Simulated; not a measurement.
BiClO:

```
Bi Cl O
1.0
     3.88551    0.00000    0.00000
     0.00000    3.88551    0.00000
     0.00000    0.00000    7.34890
Bi Cl O
2 2 2
Direct
  0.00000 0.50000 0.67096
  0.50000 0.00000 0.32904
  0.50000 0.00000 0.85280
  0.00000 0.50000 0.14720
  0.50000 0.50000 0.50000
  0.00000 0.00000 0.50000
```

- Program: an electronic-structure code
- Task: relaxation of cell and atoms
- Functional: PBEsol
- Dispersion: D3(BJ)-ATM
- Potentials or basis: built-in PAW
- Cutoff: 420 eV (not typed: the program's choice for these potentials)
- k mesh: 7 × 7 × 4
- Occupations: fermi-dirac, width 0.05 eV
- Spin: no spin polarisation

At the start: volume 18.49 Å³/atom.

Q: Where does the relaxation end?

A: It ends after 8 steps and the volume is 17.77 Å³/atom (-3.9 %); space group P4/nmm (No. 129, to 0.05 Å).

Step by step:
```csv
step,energy change (eV),largest force (eV/Å),volume (Å³)
1,0.0000,0.1050,110.95
2,-0.0197,0.2731,105.61
3,-0.0349,0.0829,107.24
4,-0.0365,0.0162,107.19
5,-0.0378,0.0069,106.78
6,-0.0322,0.0067,106.78
7,-0.0325,0.0039,106.63
8,-0.0323,0.0039,106.63
```

Final structure:
```cif
data_structure
_symmetry_space_group_name_H-M 'P 1'
_symmetry_Int_Tables_number 1
_cell_length_a 3.8625
_cell_length_b 3.8625
_cell_length_c 7.1474
_cell_angle_alpha 90.000
_cell_angle_beta 90.000
_cell_angle_gamma 90.000
_cell_volume 106.63
loop_
_atom_site_label
_atom_site_type_symbol
_atom_site_fract_x
_atom_site_fract_y
_atom_site_fract_z
_atom_site_occupancy
Bi1 Bi 0.00000 0.50000 0.67627 1
Bi2 Bi 0.50000 0.00000 0.32373 1
Cl1 Cl 0.50000 0.00000 0.85700 1
Cl2 Cl 0.00000 0.50000 0.14300 1
O1 O 0.50000 0.50000 0.50000 1
O2 O 0.00000 0.00000 0.50000 1
```

The cell as given is a measured one (18.49 Å³/atom); PBEsol+D3(BJ)-ATM puts the equilibrium volume -3.9 % from it, thermal expansion not counted.

Caveat: the plane-wave basis is chosen anew once the cell has moved, so the energies of steps on either side of that aren't comparable; the PAW data sets come from PBE, with cores solved anew for the run's functional, which leaves a small shift of forces and pressure.

Cost: the run behind this (6 atoms in its input) took 30 s of wall time on 2 threads of Arm Neoverse V1, with a peak memory of 0.44 GiB. The command was `dft run input.yaml --threads 2 --pin off --max-ram 5632MiB --backend cpu --events-out ev --progress --plain --runs-dir out`. The host was shared, so the time is rough. The program was a development build.
